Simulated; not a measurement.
Polymorphs of Y3Rh

Computed with an electronic-structure code, DFT PBE, scalar-relativistic, plane waves, PAW. All cells share a 420 eV cutoff and Γ-centred k meshes spaced at most 0.3 Å⁻¹ (0.19 for metals, 2π included).

Temperature and zero-point effects are left out. The comparison covers the computed candidates alone. The k mesh leaves about 4 meV/atom of noise in metals. No run is spin-polarised.

```csv
#,started from,space group,atoms,V (Å³/atom),ΔE (meV/atom),gap on mesh (eV)
1,database cell,Pnma (No. 62),16,27.2,0,0.00
2,Na3As type,P6_3/mmc (No. 194),8,26.7,199,0.00
3,Ni3Sn (D0_19) type,P6_3/mmc (No. 194),8,25.5,307,0.00
4,Cu3Au (L1_2) type,Pm-3m (No. 221),4,25.3,391,0.00
5,A15 type,Pm-3n (No. 223),8,25.2,452,0.00
6,anti-BiF3 (D0_3) type,Fm-3m (No. 225),4,24.8,452,0.00
```

The lowest structure: Space group Pnma (No. 62), orthorhombic, a = 7.185 Å, b = 9.532 Å, c = 6.352 Å. Y on Wyckoff site c (4 atoms of the primitive cell) is coordinated by 2 Rh at 2.77–2.85 Å; around Y on Wyckoff site d (8 atoms of the primitive cell) lie 2 Rh at 2.86–2.89 Å (next Rh at 3.35 Å); Rh has 6 Y at 2.77–2.89 Å (next Y at 3.35 Å). Its energy against the elements is -0.51 eV/atom. Formation energies are uncorrected and refer to the lowest elemental structures computed at the same level.

```cif
data_structure
_symmetry_space_group_name_H-M 'Pnma'
_symmetry_Int_Tables_number 62
_cell_length_a 7.1846
_cell_length_b 9.5324
_cell_length_c 6.3520
_cell_angle_alpha 90.000
_cell_angle_beta 90.000
_cell_angle_gamma 90.000
_cell_volume 435.03
loop_
_atom_site_label
_atom_site_type_symbol
_atom_site_symmetry_multiplicity
_atom_site_Wyckoff_symbol
_atom_site_fract_x
_atom_site_fract_y
_atom_site_fract_z
_atom_site_occupancy
Y1 Y 4 c 0.03667 0.25000 0.63843 1
Y2 Y 8 d 0.17651 0.06455 0.17321 1
Rh1 Rh 4 c 0.38318 0.25000 0.44725 1
```

The second: Space group P6_3/mmc (No. 194), hexagonal, a = 5.323 Å, c = 8.721 Å. Y on Wyckoff site b (2 atoms of the primitive cell) is coordinated by 3 Rh at 3.07 Å and 6 Y at 3.52 Å (next Y at 4.05 Å); around Y on Wyckoff site f (4 atoms of the primitive cell) lie 1 Rh at 2.64 Å; Rh has 2 Y at 2.64 Å (next Y at 3.07 Å).

(1) Which structure would take over first under pressure, if all were incompressible?

## Answers

(1) Number 3, P6_3/mmc (No. 194), has the least ΔE/ΔV: 307 meV/atom over 27.19 − 25.51 Å³/atom, about 29 GPa. This crude estimate ignores compression.

Run times: 10 of the runs behind this took 2.7 s to 14 min of wall time each (median 14 s), on 1 to 4 threads of various AMD EPYC and Intel Xeon processors (where recorded). Launch command of the longest: `dft run input.yaml --threads 1 --pin off --max-ram 2560MiB --backend cpu --events-out ev --progress --plain --runs-dir out`. Some hosts were shared with other jobs. The program was a development build.
